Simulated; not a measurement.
Crystal: Nb2AsC.

```
CELL_PARAMETERS angstrom
3.35724 0.00000 0.00000
-1.67862 2.90746 0.00000
0.00000 0.00000 11.93196
ATOMIC_POSITIONS crystal
Nb 0.33333 0.66667 0.09467
Nb 0.66667 0.33333 0.59467
Nb 0.66667 0.33333 0.90533
Nb 0.33333 0.66667 0.40533
As 0.33333 0.66667 0.75000
As 0.66667 0.33333 0.25000
C 0.00000 0.00000 0.00000
C 0.00000 0.00000 0.50000
```

The cell comes from a database or a generator and needn't be the stable form of this composition.

Base run:

| Property | Result |
| --- | --- |
| Program | unnamed code |
| Functional | r2SCAN |
| Potentials or basis | built-in PAW |
| Cutoff | 500 eV |
| Density cutoff | 2000 eV |
| k mesh | 9 × 9 × 3 |
| Occupations | fermi-dirac, width 0.05 eV |
| Spin | no spin polarisation |

Its results: band gap on the k mesh none (metal or under the smearing width); pressure -2.9 GPa; largest force 0.261 eV/Å.

Problem. After a change of settings the same cell gave: band gap on the k mesh none (metal or under the smearing width); pressure -7.9 GPa; largest force 0.357 eV/Å. Which change was it?
A. functional from r2SCAN to PBEsol; cutoff from 500 eV to 420 eV; density cutoff from 2000 eV to 1680 eV
B. functional from r2SCAN to LDA; cutoff from 500 eV to 420 eV; density cutoff from 2000 eV to 1680 eV; occupations from fermi-dirac, width 0.05 eV to gaussian, width 0.05 eV
C. functional from r2SCAN to LDA; cutoff from 500 eV to 420 eV; density cutoff from 2000 eV to 1680 eV

Solution. A.

Caveats: the PAW data sets come from PBE, with cores solved anew for the run's functional, which leaves a small shift of forces and pressure.

Not every run made on this cell is shown here.

Wall times with 8 atoms in the input: LDA single point, 1.7 s; PBEsol band structure, 11 s; LDA band structure, 16 s; r2SCAN band structure, 30 s. They ran on 4 threads of Arm Neoverse V2 or Intel Xeon at 2.5 GHz (Skylake/Cascade Lake). Launch command: `dft run input.yaml --threads 4 --pin off --max-ram 11264MiB --backend cpu --events-out ev --progress --plain --runs-dir out`. This isn't a like-for-like benchmark. The hosts were shared, and the program was a development build.
